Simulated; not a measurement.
ScPt, DFT, PBE, all-electron LAPW, scalar-relativistic, run on 1 thread of Intel(R) Xeon(R) 6975P-C (Granite Rapids) on a shared host.

The cell is the one relaxed in the Materials Project (mp-892), not relaxed further here; entries there can be hypothetical. The listed cell was then made from it by scaling, straining or moving an atom.

Command: `dft run input.yaml --threads 1 --pin off --max-ram 2048MiB --backend cpu --events-out ev --progress --plain --runs-dir out`

```yaml
crystal:
  lattice:
    - [3.2673554543, 0.0, 0.0]
    - [0.0, 3.2673554543, 0.0]
    - [0.0, 0.0, 3.2673554543]
  atoms:
    - { symbol: Sc, position: [0.5, 0.5, 0.5] }
    - { symbol: Pt, position: [0.0, 0.0, 0.0] }
kpoints:
  mp_grid: { grid: [12, 12, 12] }
scf:
  occupations: { method: fermi_dirac, width: 0.08 }
hamiltonian:
  xc: pbe
  pseudopotentials: { kind: all_electron, lapw: { basis_error: 0.001 } }
output:
  forces: true
  stress: true
  eigenvalues: true
```

Question: How large is the problem that the program sets up?

Answer: 84 irreducible k-points, 257 plane waves at Γ, 32 bands.

Question: About how long does it take, and how much memory does it use?

Answer: 18 s of wall time for 11 SCF iterations, with a peak of 0.53 GiB. Times on shared machines scatter by tens of per cent.

Question: And the same cell and mesh by frozen-core PAW, asked for forces, stress, eigenvalues, efg, on the same hardware?

Answer: 3.4 s, peak memory 0.53 GiB.
